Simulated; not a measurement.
Ni3Pt, 4 atoms in the cell. Symmetry: Pm-3m, No. 221, cubic system. Conventional cell: a = 3.625 Å, b = 3.625 Å, c = 3.625 Å, α = 90.00°, β = 90.00°, γ = 90.00°. Around Pt (site symmetry m-3m) lie 12 Ni at 2.56 Å. Ni (site symmetry 4/mmm) has 4 Pt at 2.56 Å and 8 Ni at 2.56 Å as nearest neighbours. The cell comes from a database or a generator and needn't be the stable form of this composition.

```yaml
Program: an electronic-structure code
Task: relaxation of cell and atoms
Functional: PBEsol
Potentials_or_basis: built-in PAW earlier set
Cutoff: "920 eV (not typed: the program's choice for these potentials)"
k_mesh: 7 × 7 × 7
Occupations: fermi-dirac, width 0.05 eV
Spin: collinear spin, ferromagnetic start
Starting_moments: "[0.0, 1.0, 1.0, 1.0] μB"
```

Potentials or basis: built-in PAW earlier set.

Command:

```sh
$ dft run input.yaml --threads 2 --pin off --max-ram 5632MiB --backend cpu --events-out ev --progress --plain --runs-dir out
```

Hardware: 2 threads of Intel(R) Xeon(R) Processor @ 2.50GHz (Skylake/Cascade Lake), on a shared host.

Task: Estimate the wall time of this run.

Result: Run time: 94 s on 2 threads of Intel(R) Xeon(R) Processor @ 2.50GHz (Skylake/Cascade Lake) (shared host), peak memory 0.61 GiB. Counts: scf iterations 34, plane waves 2945, k points 20, bands 45, ion steps 4.
